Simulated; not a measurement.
# WN2: the cost of one run

Program: an electronic-structure code. Level of theory: DFT PBE, scalar-relativistic, plane waves, PAW. These are calculated values, not measurements.

### 1 The structure to begin with

Symmetry: P-6m2, No. 187, hexagonal system. The conventional cell has a = 2.916 Å, b = 2.916 Å, c = 3.901 Å, α = 90.00°, β = 90.00°, γ = 120.00°. Around W (site symmetry -6m2) lie 6 N at 2.09 Å. N (site symmetry 3m) has 1 N at 1.42 Å as nearest neighbours.

Coordinates:

```cif
data_structure
_symmetry_space_group_name_H-M 'P 1'
_symmetry_Int_Tables_number 1
_cell_length_a 2.9164
_cell_length_b 2.9164
_cell_length_c 3.9011
_cell_angle_alpha 90.000
_cell_angle_beta 90.000
_cell_angle_gamma 120.000
_cell_volume 28.74
loop_
_atom_site_label
_atom_site_type_symbol
_atom_site_fract_x
_atom_site_fract_y
_atom_site_fract_z
_atom_site_occupancy
W1 W 0.66667 0.33333 0.50000 1
N1 N 0.00000 0.00000 0.81825 1
N2 N 0.00000 0.00000 0.18175 1
```

The structure comes from the Materials Project (structure only).

### 2 A random distortion, cell strained

Against the listed cell: strain xx, yy, zz, yz, xz, xy = +1.1, +5.6, +5.3, +3.0, -2.2, +1.2 %; atoms moved by 0.06 Å root mean square, at most 0.07 Å.

The input, input.yaml:

```yaml
crystal:
  lattice:
    - [2.9472673579, 0.0358135359, -0.0639860732]
    - [-1.442618247, 2.6494456346, 0.1077636358]
    - [-0.0855903255, 0.1170332619, 4.1096229916]
  atoms:
    - { symbol: W, position: [0.6742157583, 0.339482153, 0.4982440889] }
    - { symbol: "N", position: [-0.011571314, -0.0055113725, 0.8016460677] }
    - { symbol: "N", position: [0.004020246, -0.0006414097, 0.2001098433] }
basis:
  ecutwfc: 420
kpoints:
  mp_grid: { grid: [12, 12, 8] }
hamiltonian:
  xc: pbe
scf:
  occupations: { method: gaussian, width: 0.02 }
output:
  forces: true
  stress: true
  eigenvalues: true
  populations: true
```

On the command line:

```console
$ dft run input.yaml --threads 1 --pin off --max-ram 1331MiB --backend cpu --events-out ev --progress --plain --runs-dir out
```

Q: Estimate wall time and peak memory on 1 thread of an x86-64 CPU, shared host.

About 60 s, with a peak of 0.59 GiB.
